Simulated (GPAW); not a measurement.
GaN:

```
CELL_PARAMETERS angstrom
3.18000 0.00000 0.00000
-1.59000 2.75396 0.00000
0.00000 0.00000 5.16600
ATOMIC_POSITIONS crystal
Ga 0.66667 0.33333 0.50000
Ga 0.33333 0.66667 0.00000
N 0.66667 0.33333 0.87500
N 0.33333 0.66667 0.37500
```

| Quantity | Value |
| --- | --- |
| Program | GPAW 26.7.0 |
| Task | relaxation of cell and atoms |
| Functional | rSCAN |
| Dispersion | D3(BJ) |
| Potentials or basis | GPAW PAW data sets (gpaw-data 1.2.1) |
| Cutoff | 800 eV |
| Basis | pw |
| k mesh | 7 × 7 × 4 |
| Occupations | fermi-dirac, width 0.05 eV |
| Spin | no spin polarisation |

At the start: pressure 5.1 GPa; volume 11.31 Å³/atom.

Q: How do energy, volume and symmetry change on relaxing?

A: Over 6 steps the energy falls by 5.3 meV/atom and the volume is 11.56 Å³/atom (+2.2 %); space group P6_3mc (No. 186, to 0.05 Å).

The path:
```tsv
step	energy change (eV)	largest force (eV/Å)	pressure (GPa)	volume (Å³)
1	0.0000	0.1849	5.06	45.24
2	-0.0072	0.0896	4.13	45.42
3	-0.0187	0.0897	1.22	45.99
4	-0.0201	0.0763	0.50	46.13
5	-0.0210	0.0255	-0.04	46.25
6	-0.0211	0.0051	-0.04	46.25
```

Final structure:
```
Ga N
1.0
     3.20241    0.00000    0.00000
    -1.60121    2.77337    0.00000
     0.00000    0.00000    5.20690
Ga N
2 2
Direct
  0.66667 0.33333 0.49890
  0.33333 0.66667 0.99890
  0.66667 0.33333 0.87597
  0.33333 0.66667 0.37596
```

Caveat: the data sets keep Ga 3d, Li 1s and Be 1s frozen, and some such compounds lay over 1.5 % in volume off other programs; the real-space grid changes only in steps as the cell moves; the PAW data sets were made with another functional, which shifts forces and pressure a little.

The rSCAN+D3(BJ) cell relaxation behind this (4 atoms in its input) took 4.6 min of wall time on one thread of Intel Xeon 6975P-C (Granite Rapids). The host was shared with other jobs, which can slow a run.
